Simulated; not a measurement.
Input and command of a plane-wave DFT calculation:

```yaml
crystal:
  lattice:
    - [3.703124914, -6.4140004978, 0.0]
    - [-3.703124914, 0.0, 6.8276761428]
    - [-5.554687371, -3.2070002489, -6.8276761428]
  atoms:
    - { symbol: Cr, position: [0.6666666667, 0.6666666667, 0.6666666667], spin: 3.0 }
    - { symbol: Sn, position: [0.1666666667, 0.6666666667, 0.6666666667] }
    - { symbol: Sn, position: [0.8310041392, 0.3378518896, 0.3348689335] }
    - { symbol: Sn, position: [0.3332585796, 0.3369788321, 0.3319345011] }
    - { symbol: Sn, position: [0.5023291941, -0.0045185563, -0.0015356002] }
    - { symbol: Sn, position: [7.47538e-05, -0.0036454988, 0.0013988322] }
    - { symbol: S, position: [0.4300298722, 0.6881524809, 0.4904785249] }
    - { symbol: S, position: [0.906357883, 0.6889607617, 0.4923894528] }
    - { symbol: S, position: [0.5852602119, 0.3562658325, 0.1411893264] }
    - { symbol: S, position: [0.0803439549, 0.3552385936, 0.1402680287] }
    - { symbol: S, position: [0.2536998043, 0.0318552986, 0.8165393962] }
    - { symbol: S, position: [0.7463375542, -0.0053364252, 0.7919337787] }
    - { symbol: S, position: [0.7480731214, 0.9770675008, 0.1921440069] }
    - { symbol: S, position: [0.2529893784, 0.9780947397, 0.1930653046] }
    - { symbol: S, position: [0.9033034611, 0.6451808524, 0.8428548085] }
    - { symbol: S, position: [0.4269754504, 0.6443725716, 0.8409438805] }
    - { symbol: S, position: [0.5869957791, 0.3386697585, 0.5413995546] }
    - { symbol: S, position: [0.0796335291, 0.3014780347, 0.5167939371] }
  host:
    lattice:
      - [3.703124914, 0.0, 0.0]
      - [-1.851562457, 3.2070002489, 0.0]
      - [0.0, 0.0, 6.8276761428]
    atoms:
      - { symbol: Sn, position: [0.0, 0.0, 0.0] }
      - { symbol: S, position: [0.3333333333, 0.6666666667, 0.2164499887] }
      - { symbol: S, position: [0.6666666667, 0.3333333333, 0.7835500113] }
total_charge: 1
basis:
  ecutwfc: 420
  xc_grid: 2
kpoints:
  mp_grid: { grid: [1, 1, 1], shift: [0.0, 0.0, 0.0] }
hamiltonian:
  xc: pbe
scf:
  occupations: { method: gaussian, width: 0.01 }
output:
  forces: true
  stress: false
  eigenvalues: true
  populations: true
  charged_corrections:
    defect_position: [0.66666667, 0.66666667, 0.66666667]
    epsilon: [[16.679, 0.0, 0.0], [0.0, 16.679, 0.0], [0.0, 0.0, 3.6595]]
magnetization:
  spin_polarized: true
relax:
  adjacent_minimum: "off"
  f_tol: 0.025
  max_steps: 45
```

```bash
dft run input.yaml --threads 4 --pin off --max-ram 10240MiB --backend cpu --events-out ev --progress --plain --runs-dir out
```

Processor: Intel(R) Xeon(R) Processor @ 2.50GHz (Skylake/Cascade Lake), 4 threads, on a host shared with other jobs.

Estimate time, memory and problem size.

About 110 s on 4 threads of Intel(R) Xeon(R) Processor @ 2.50GHz (Skylake/Cascade Lake) (shared host), peak memory 0.78 GiB. It solves 97 bands at 1 k points (the mesh reduced by the symmetry that the task leaves, which can be less than the crystal's) with about 9489 plane waves, in 153 SCF iterations over 16 ionic steps.
